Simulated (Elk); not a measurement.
# MgRh: equation of state with PBE

Crystal: MgRh.

```
CELL_PARAMETERS angstrom
3.09920 0.00000 0.00000
0.00000 3.09920 0.00000
0.00000 0.00000 3.09920
ATOMIC_POSITIONS crystal
Rh 0.50000 0.50000 0.50000
Mg 0.00000 0.00000 0.00000
```

| Property | Result |
| --- | --- |
| Program | Elk 11.2.3 (patched build) |
| Task | equation of state |
| Functional | PBE |
| Potentials or basis | APW+lo converged |
| rgkmax | 10 |
| k mesh | 9 × 9 × 9 |
| Occupations | fermi-dirac, width 0.05 eV |
| Spin | no spin polarisation |

- Equilibrium volume: 15.20 Å³/atom
- Bulk modulus: 116 GPa
- Pressure derivative of the bulk modulus: 4.5

Energy against volume, from the lowest point:
| volume (Å³/atom) | energy (meV/atom) |
| --- | --- |
| 13.991 | 40.68 |
| 14.289 | 22.27 |
| 14.586 | 9.75 |
| 14.884 | 2.51 |
| 15.182 | 0.00 |
| 15.479 | 1.74 |
| 15.777 | 7.30 |

All runs of the series together: 2.2 min on 4 threads of Arm Neoverse V1, with other jobs on the host.

PBE usually gives volumes a little too large and moduli too small. Zero-point motion and thermal expansion aren't in these numbers.
